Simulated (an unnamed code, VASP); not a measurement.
**GaP in VASP and in the unnamed code**

INCAR

```
PREC = Accurate
ENCUT = 520
EDIFF = 1E-7
ISMEAR = -1
SIGMA = 0.05
LREAL = F
LASPH = T
NELM = 60
ALGO = Normal
ISIF = 2
LWAVE = F
LCHARG = T
GGA = PS
LELF = T
LVHAR = T
NBANDS = 26
```

The input KPOINTS:

```
regular mesh
0
Gamma
  8 8 4
```

Contents of POSCAR:

```
GaP
1.0
    3.8417188846      0.0000000000      0.0000000000
   -1.9208594423      3.3270261483      0.0000000000
    0.0000000000      0.0000000000      6.3329327300
Ga P
2 2
Direct
    0.3333333333      0.6666666667      0.0000544900
    0.6666666667      0.3333333333      0.5000544900
    0.3333333333      0.6666666667      0.3739455100
    0.6666666667      0.3333333333      0.8739455100
```

The input input.yaml:

```yaml
crystal:
  lattice:
    - [3.8417188846, 0.0, 0.0]
    - [-1.9208594423, 3.3270261483, 0.0]
    - [0.0, 0.0, 6.33293273]
  atoms:
    - { symbol: Ga, position: [0.3333333333, 0.6666666667, 5.449e-05] }
    - { symbol: Ga, position: [0.6666666667, 0.3333333333, 0.50005449] }
    - { symbol: P, position: [0.3333333333, 0.6666666667, 0.37394551] }
    - { symbol: P, position: [0.6666666667, 0.3333333333, 0.87394551] }
hamiltonian:
  xc: pbesol
  pseudopotentials: { kind: paw }
kpoints:
  mp_grid: { grid: [8, 8, 4] }
  band_path:
    path:
      - [[0.0, 0.0, 0.0], [0.5, 0.0, 0.0], [0.3333333333, 0.3333333333, 0.0], [0.0, 0.0, 0.0], [0.0, 0.0, 0.5], [0.5, 0.0, 0.5], [0.3333333333, 0.3333333333, 0.5], [0.0, 0.0, 0.5]]
      - [[0.5, 0.0, 0.5], [0.5, 0.0, 0.0]]
      - [[0.3333333333, 0.3333333333, 0.0], [0.3333333333, 0.3333333333, 0.5]]
    npoints: 14
scf:
  occupations: { method: fermi_dirac, width: 0.05 }
  n_extra_bands: 10
output:
  forces: true
  stress: true
  eigenvalues: true
  fatbands: false
```

Measurements of this composition are mostly on another form, of space group No. 216.

Alike in both runs: functional PBEsol; k mesh 8 × 8 × 4; occupations fermi-dirac, width 0.05 eV; no spin polarisation.

```csv
,VASP,unnamed code
version,VASP 6.6.1,unnamed code
potentials or method,"VASP PAW PBE potentials, release 64 (Ga_d, P)",unnamed-code PAW
plane-wave cutoff (eV),520,420
valence electrons in the cell,36,36
task,single point,band structure
```

```tsv
	VASP	unnamed code	unnamed code less VASP
gap on the k mesh at the Fermi level (eV)	1.28	1.27	-0.003
least direct gap on the mesh (eV)	1.28	1.27	-0.003
pressure (GPa)	-0.7	-0.6	+0.09
```

Caveats: the PAW data sets were made with another functional, which shifts forces and pressure a little (VASP); the PAW data sets come from PBE, with cores solved anew for the run's functional, which leaves a small shift of forces and pressure (unnamed code). A k mesh can miss the band edges. PBEsol gaps usually lie below the measured ones, often by a third to a half.

Time and hardware:

- unnamed code: 11 s of wall time on 2 threads of an Intel Xeon at 2.7 GHz, started by `dft run input.yaml --threads 2 --pin off --max-ram 5632MiB --backend cpu --events-out ev --progress --plain --runs-dir out`.

Each time is that of a single run on a host shared with other jobs, which can slow it. A time includes anything else that the run computed. The unnamed code was a development build. These times show the scale of the cost.
